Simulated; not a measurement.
A plane-wave DFT run (scalar-relativistic PAW potentials unless the input names others): input and command.

```yaml
crystal:
  lattice:
    - [-2.5194924611, 0.0, 0.0]
    - [-1.2597462306, -2.181944476, 0.0]
    - [1.2597462306, 0.7273148253, 12.3668212017]
  atoms:
    - { symbol: C, position: [-0.0007823455, -0.0007823455, 0.3982029634] }
    - { symbol: C, position: [0.9575969014, 0.9575969014, 0.2733407041] }
    - { symbol: C, position: [0.0695127961, 0.0695127961, 0.6090883883] }
    - { symbol: C, position: [0.8873017597, 0.8873017597, 0.0624552791] }
    - { symbol: C, position: [0.1111622362, 0.1111622362, 0.7340367086] }
    - { symbol: C, position: [0.7917446375, 0.7917446375, 0.7757839124] }
    - { symbol: C, position: [0.346550571, 0.346550571, 0.4402017129] }
    - { symbol: C, position: [0.6102639849, 0.6102639849, 0.2313419546] }
    - { symbol: C, position: [0.3888507147, 0.3888507147, 0.567102144] }
    - { symbol: C, position: [0.5679638412, 0.5679638412, 0.1044415235] }
basis:
  ecutwfc: 420
kpoints:
  mp_grid: { grid: [10, 10, 3] }
hamiltonian:
  xc: pbe
scf:
  occupations: { method: gaussian, width: 2.0 }
  max_iter: 100
output:
  forces: true
  eigenvalues: true
  stress: true
```

```bash
dft run input.yaml --threads 2 --pin off --max-ram 5120MiB --backend cpu --events-out ev --progress --plain --runs-dir out
```

Abridged log:
```
Warning: crystal.symmetry: narrowed to the stabiliser of the k-point mesh — unitary ops 6 → 2; excluded 4 operations that carry a point of the 10×10×3 mesh (shift [0, 0, 0]) off the mesh (the run samples exactly the mesh kpoints.mp_grid names, as under crystal.symmetry.detect: false, and its converged state has the mesh's symmetry, not the crystal's; ε∞, the Born charges and the force constants of a linear response (`dielectric:` by the response, `phonons.method: dfpt`) are averaged over those of the crystal's operations that the state keeps within a tolerance, where `mesh_tensors`, `unaverage ...
band count auto-derived: 35 (N_el = 40.0; filled up to band 20; 30 by the electrons, moments and atoms)
Pseudopotentials: kind: paw
Pseudopotential: C, paw, valence charge 4, recommended cutoff 420 eV (normal)
Functional definition: PBE
Crystal: 10 atoms, lattice volume = 67.985 Å³
Basis set: ecut = 420 eV, 1331 PW (Γ), exchange–correlation on 36×36×180 points (8 copies of the dense FFT grid, shifted against one another)
Bands: 35, of which v1, the nominal top of the filled ones, is band 20 counted from 1 (19 counted from 0)
Symmetry: 2 space group operations
k-points: 86 of 300 (time reversal used)
Initial density: superposition of atomic densities (neutral atoms: chi_scale 0, normalization atom), corrected by the library's trained network
Initial wavefunctions: pseudopotential atomic-orbital guess
Functional: x = pbe(κ = 0.804, μ = 0.21951497), c = pbe(β = 0.06672455)
SCF iter   1: F=—  HF=-2505.264001 eV  |F-HF|=—  |Δ(HF+E_count)|=         —  Δρ=1.51e-2  dr2=5.18e-1  ethr=1.77e-3  ⟨swp⟩=5.5  Hψ=14334  notcnv=0
SCF iter   2: F=—  HF=-2505.216381 eV  |F-HF|=—  |Δ(HF+E_count)|=   4.76e-2  Δρ=5.40e-3  dr2=2.54e-2  ethr=1.29e-3  ⟨swp⟩=1.0  Hψ=3698  notcnv=0
SCF iter   3: F=—  HF=-2505.215269 eV  |F-HF|=—  |Δ(HF+E_count)|=   1.11e-3  Δρ=3.85e-3  dr2=1.91e-2  ethr=6.36e-5  ⟨swp⟩=2.0  Hψ=4492  notcnv=0
SCF iter   4: F=—  HF=-2505.211014 eV  |F-HF|=—  |Δ(HF+E_count)|=   4.25e-3  Δρ=6.64e-4  dr2=4.94e-4  ethr=4.77e-5  ⟨swp⟩=2.4  Hψ=4366  notcnv=0
SCF iter   5: F=—  HF=-2505.210966 eV  |F-HF|=—  |Δ(HF+E_count)|=   4.79e-5  Δρ=2.13e-4  dr2=4.34e-5  ethr=1.23e-6  ⟨swp⟩=2.2  Hψ=4365  notcnv=0
SCF iter   6: F=—  HF=-2505.210969 eV  |F-HF|=—  |Δ(HF+E_count)|=   2.59e-6  Δρ=5.70e-5  dr2=2.61e-6  ethr=1.08e-7  ⟨swp⟩=2.4  Hψ=4616  notcnv=0
SCF iter   7: F=—  HF=-2505.210970 eV  |F-HF|=—  |Δ(HF+E_count)|=   8.95e-7  Δρ=1.98e-5  dr2=4.54e-7  ethr=6.53e-9  ⟨swp⟩=2.4  Hψ=4577  notcnv=0
SCF iter   8: F=-2505.210970 eV  HF=-2505.210970 eV  |F-HF|=2.23e-8  |Δ(HF+E_count)|=   2.75e-8  Δρ=6.37e-6  dr2=4.44e-8  ethr=2.50e-10  ⟨swp⟩=10.1  Hψ=14869  notcnv=0
SCF 1 converged in 8 iterations: F = -2505.210970 eV  dr2 = 4.44e-8
SCF converged after 8 iterations
Free energy (F): -2505.210970 eV
Harris-Foulkes:  -2505.210970 eV  (|F-HF|=2.23e-8)
Internal energy: -2502.660015 eV  (E = F + TS)
E sigma→0 (E₀):  -2503.935493 eV
Entropy (-TS):   -2.550955 eV (-255.095 meV/atom)
Fermi energy:    10.672699 eV
--- Forces (eV/Å), atoms counted from 1 ---
  atom   1  C     -0.00003616    -0.00002088     0.01766100
  atom   2  C      0.00003751     0.00002166    -0.10432302
  atom   3  C      0.00002044     0.00001180    -0.59883826
  atom   4  C     -0.00000826    -0.00000477     2.75624435
  atom   5  C     -0.00003169    -0.00001830     3.63444616
  atom   6  C      0.00001934     0.00001116    -2.95236419
  atom   7  C      0.00003162     0.00001825     0.00380332
  atom   8  C     -0.00003037    -0.00001754     0.67356529
  atom   9  C     -0.00003546    -0.00002047     0.08777341
  atom  10  C      0.00003188     0.00001840    -3.51796592
--- Stress (GPa, compression-positive) ---
       -2.519037      -0.000167      -0.000008
       -0.000167      -2.518845      -0.000005
       -0.000008      -0.000005      -2.571722
  P = ⅓ Tr σ = -2.5365 GPa (-25.365 kbar)
```

**Question.** What should be changed?

**Answer.** The fault is a smearing of electronvolts (scf.occupations: {"method": "gaussian", "width": 0.05} → {"method": "gaussian", "width": 2.0}, the first being the value of the sound run). Setting it back cures it. The run converged all the same, with an energy at zero smearing 46.76 meV/atom below the reference's, pressure -2.54 GPa, largest force 3.634 eV/Å, no gap on the mesh, so convergence alone doesn't show that an input is right. A reference run from the same start on usual settings converged with pressure -4.95 GPa, largest force 4.162 eV/Å, no gap on the mesh.

Time: 10 s on 2 threads of Arm Neoverse V1 (shared host), peak memory 0.4 GiB.